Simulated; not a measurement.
Method: DFT PBE, scalar-relativistic, plane waves, PAW. All cells share a 420 eV cutoff and Γ-centred k meshes spaced at most about 0.3 Å⁻¹ (about 0.25 or finer for metals, 2π included). No spin polarisation.

These are static total energies at zero pressure.

Problem. Order these relaxed structures of Bi₃Te₂S by energy, lowest first, with the energy over the lowest of them.
A.

```
CELL_PARAMETERS angstrom
5.36281 0.00000 0.00000
0.00000 5.36281 0.00000
0.00000 0.00000 9.11504
ATOMIC_POSITIONS crystal
Bi 0.50000 0.00000 0.56336
Bi 0.00000 0.50000 0.56336
Bi 0.50000 0.50000 0.75370
Te 0.00000 0.00000 0.12269
Te 0.00000 0.00000 0.76097
S 0.00000 0.00000 0.38580
```

B.

```
CELL_PARAMETERS angstrom
4.36181 0.00000 0.00000
-2.18090 3.77743 0.00000
0.00000 0.00000 25.24341
ATOMIC_POSITIONS crystal
Bi 0.00000 0.00000 0.88192
Bi 0.00000 0.00000 0.11808
Bi 0.66667 0.33333 0.71590
Bi 0.33333 0.66667 0.28410
Bi 0.33333 0.66667 0.53416
Bi 0.66667 0.33333 0.46584
Te 0.33333 0.66667 0.79807
Te 0.66667 0.33333 0.20193
Te 0.00000 0.00000 0.64506
Te 0.00000 0.00000 0.35494
S 0.66667 0.33333 0.93027
S 0.33333 0.66667 0.06972
```

C.

```
CELL_PARAMETERS angstrom
5.19646 0.00000 0.00000
-2.59823 4.50027 0.00000
0.00000 0.00000 10.57088
ATOMIC_POSITIONS crystal
Bi 0.33333 0.66667 0.23519
Bi 0.66667 0.33333 0.81249
Bi 0.66667 0.33333 0.51814
Te 0.00000 0.00000 0.87299
Te 0.66667 0.33333 0.18637
S 0.33333 0.66667 0.48481
```

D.

```
CELL_PARAMETERS angstrom
6.96444 0.00000 0.00000
-3.48222 6.03138 0.00000
0.00000 0.00000 4.33515
ATOMIC_POSITIONS crystal
Bi 0.70742 0.00000 0.50000
Bi 0.00000 0.70742 0.50000
Bi 0.29258 0.29258 0.50000
Te 0.33333 0.66667 0.00000
Te 0.66667 0.33333 0.00000
S 0.00000 0.00000 0.00000
```

Solution. B (0 meV/atom), D (168 meV/atom), C (277 meV/atom), A (394 meV/atom). Forms: B P-3m1; D P-62m; C P3m1; A P4mm. Counting S or Te atoms around Bi (for each partner element, those within 1.25 times its shortest distance or 1.15 times the sum of covalent radii, where it is the nearest in units of that sum or under 1.3; the shortest distance is added where it is long for a bond; a slash parts the counts of unlike sites): B has Bi 3 from 3.8 Å/6; D has Bi 6; C has Bi 3/4/4 from 3.0 Å; A has Bi 4/4 from 3.8 Å. Origin: A, C and D, invented; B, reached from a Materials Project cell.

No dispersion correction is applied, so the spacing and binding between layers, chains or molecules are poorly described (P-3m1, P3m1), and this can change margins and order among such cells. These runs have no spin–orbit coupling, which can matter for Bi and Te. In P-62m, P3m1, P4mm an odd number of electrons in the primitive cell allows no gap without spin; a larger cell or a magnetic state could open one. Cells relaxed within their symmetry can be saddle points. Some candidate types were left out of the draw beforehand, so a known form may be missing.
